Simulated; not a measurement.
Runs of the program on KMnF3. It takes space group Pm-3m (No. 221, cubic). Conventional cell: a = 4.189 Å, b = 4.189 Å, c = 4.189 Å, α = 90.00°, β = 90.00°, γ = 90.00°. Around Mn (site symmetry m-3m) lie 6 F at 2.09 Å. Around K (site symmetry m-3m) lie 12 F at 2.96 Å. F (site symmetry 4/mmm) is surrounded by 2 Mn at 2.09 Å.

```csv
spin,fixed moment (μB),pressure (GPa),moment (μB)
"collinear, ferromagnetic start",1.0,-8.5,1.00
"collinear, program default start",0.0,-11.2,0.00
"collinear, ferromagnetic start",5.0,-0.4,5.00
"collinear, ferromagnetic start",4.0,-4.8,4.00
"collinear, ferromagnetic start",8.0,24.1,8.00
"collinear, ferromagnetic start",3.0,(a),3.00
"collinear, ferromagnetic start",6.0,(b),6.00
"collinear, ferromagnetic start",2.0,-10.0,2.00
```

Alike in all rows: task single point; level PBEsol; potentials or basis built-in PAW; cell as given; k mesh 5 × 5 × 5; cutoff (eV) 420; smearing fermi-dirac 0.05 eV.

Problem. Fill in the values left out.

Solution. (a) -7.9; (b) 7.9.

Caveats: the total moment is fixed, so each spin has its own Fermi level; the PAW data sets come from PBE, with cores solved anew for the run's functional, which leaves a small shift of forces and pressure; the thresholds are loose for stress; a cell with one magnetic atom can't hold antiferromagnetic order, which such compounds often take (some runs).

Timing: 8 timed runs behind this (PBEsol single point; inputs of 5 atoms) took 2.9 to 7.9 s of wall time each (median 6.1 s), on one thread of Intel Xeon at 2.3 GHz. Launch command: `dft run input.yaml --threads 1 --pin off --max-ram 3584MiB --backend cpu --events-out ev --progress --plain --runs-dir out`. The hosts were shared, so the times are rough. The program was a development build.
